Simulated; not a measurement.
TiNi: equation of state with LDA

TiNi:

```
CELL_PARAMETERS angstrom
2.98807 0.00000 0.00000
0.00000 2.98807 0.00000
0.00000 0.00000 2.98807
ATOMIC_POSITIONS crystal
Ni 0.00000 0.00000 0.00000
Ti 0.50000 0.50000 0.50000
```

The cell comes from a database or a generator and needn't be the stable form of this composition.

| Quantity | Value |
| --- | --- |
| Program | unnamed code |
| Task | equation of state |
| Functional | LDA |
| Potentials or basis | built-in PAW |
| Cutoff | 420 eV |
| Density cutoff | 1680 eV |
| k mesh | 9 × 9 × 9 |
| Occupations | fermi-dirac, width 0.05 eV |
| Spin | collinear spin, ferromagnetic start |
| Starting moments | [1.0, 1.0] μB |

```
Equilibrium volume                      : 12.67 Å³/atom
Bulk modulus                            : 190 GPa
Pressure derivative of the bulk modulus : 4.3
```

Energy against volume, from the lowest point:
| volume (Å³/atom) | energy (meV/atom) |
| --- | --- |
| 12.539 | 0.04 |
| 12.806 | 0.00 |
| 13.073 | 6.28 |
| 13.340 | 18.20 |
| 13.606 | 35.17 |
| 13.873 | 56.67 |
| 14.140 | 82.23 |

All runs of the series together: 17 s on 2 threads of Arm Neoverse V1 (shared host).
